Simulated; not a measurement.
**PtS: the effect of functional**

PtS:

```xyz
4
Lattice="3.4710 0.0000 0.0000 0.0000 3.4710 0.0000 0.0000 0.0000 6.0752" Properties=species:S:1:pos:R:3 pbc="T T T"
Pt    0.0000    1.7355    0.0000
Pt    1.7355    0.0000    3.0376
S     0.0000    0.0000    1.5188
S     0.0000    0.0000    4.5564
```

The cell comes from a database or a generator and needn't be the stable form of this composition.

The cell isn't the ideal one: volume scaled by 0.98.

Alike in all runs:

* Program: an electronic-structure code
* Task: single point
* Potentials or basis: all-electron LAPW, scalar-relativistic
* Cutoff: 286 eV (chosen from the basis error)
* Basis error allowed: 0.002 eV/atom
* k mesh: 8 × 8 × 5
* Occupations: fermi-dirac, width 0.05 eV
* Spin: no spin polarisation

```csv
functional,gap on the mesh (eV),pressure (GPa)
LDA,0.50,-3.0
PBEsol,0.54,0.1
r2SCAN,?,?
```

What does the run with functional r2SCAN give?

gap on the mesh 0.90 eV; pressure 3.2 GPa.

Caveats: spin-orbit coupling is left out, which moves the levels of the heavy elements; an odd mesh through Γ misses points on the zone boundary, where band edges often lie.

Wall time of the runs with 4 atoms in the input: LDA single point, 26 s; PBEsol single point, 27 s; r2SCAN single point, 30 s. They ran on 2 threads of Arm Neoverse V2. The times give a sense of scale, and aren't a controlled comparison. The hosts were shared with other jobs. The program was a development build.
